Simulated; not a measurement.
Relax this structure to zero stress and force, keeping its symmetry:

```cif
data_structure
_symmetry_space_group_name_H-M 'Pm-3m'
_symmetry_Int_Tables_number 221
_cell_length_a 5.7087
_cell_length_b 5.7087
_cell_length_c 5.7087
_cell_angle_alpha 90.000
_cell_angle_beta 90.000
_cell_angle_gamma 90.000
_cell_volume 186.04
loop_
_atom_site_label
_atom_site_type_symbol
_atom_site_symmetry_multiplicity
_atom_site_Wyckoff_symbol
_atom_site_fract_x
_atom_site_fract_y
_atom_site_fract_z
_atom_site_occupancy
Cs1 Cs 1 a 0.00000 0.00000 0.00000 1
Ca1 Ca 1 b 0.50000 0.50000 0.50000 1
Br1 Br 3 c 0.50000 0.00000 0.50000 1
```

These are results of an electronic-structure code, DFT PBE, scalar-relativistic, plane waves, PAW, not measurements.

Cutoff 420 eV; k points 4×4×4 on the computed 5-atom cell (Γ-centred); Gaussian smearing, width 0.02 eV; no spin polarisation.

Problem. What does it relax to?

Solution. The volume goes up by 1.13 Å³/atom to 38.34 Å³/atom, and the energy falls by 2.2 meV/atom. Final structure:
```xyz
5
Lattice="5.7658 0.0000 0.0000 0.0000 5.7658 0.0000 0.0000 0.0000 5.7658" Properties=species:S:1:pos:R:3 pbc="T T T"
Cs    0.0000    0.0000    0.0000
Ca    2.8829    2.8829    2.8829
Br    2.8829    0.0000    2.8829
Br    0.0000    2.8829    2.8829
Br    2.8829    2.8829    0.0000
```

Course of the relaxation (steps run on the plane waves of an earlier cell, and the basis is chosen afresh near the end, so energy and pressure can step there; trial steps that raised the energy were taken back; energies are free energies):

```
step E − E_final (meV/atom) P (GPa) V (Å³/atom)
   1                     2.2     0.64        37.21
   2                     0.5     0.28        37.83
   3                     0.0     0.01        38.34
   4                     0.0     0.01        38.34
```

Symmetry holds off the tilts and polar distortions that many cubic perovskites undergo.

A run of the PBE cell relaxation behind this (5 atoms in its input) took 12 s of wall time on one thread of Intel Xeon Platinum 8375C (Ice Lake). Command: `dft run input.yaml --threads 1 --pin off --max-ram 2560MiB --backend cpu --events-out ev --progress --plain --runs-dir out`. The host was shared, so the time is rough. The program was a development build.
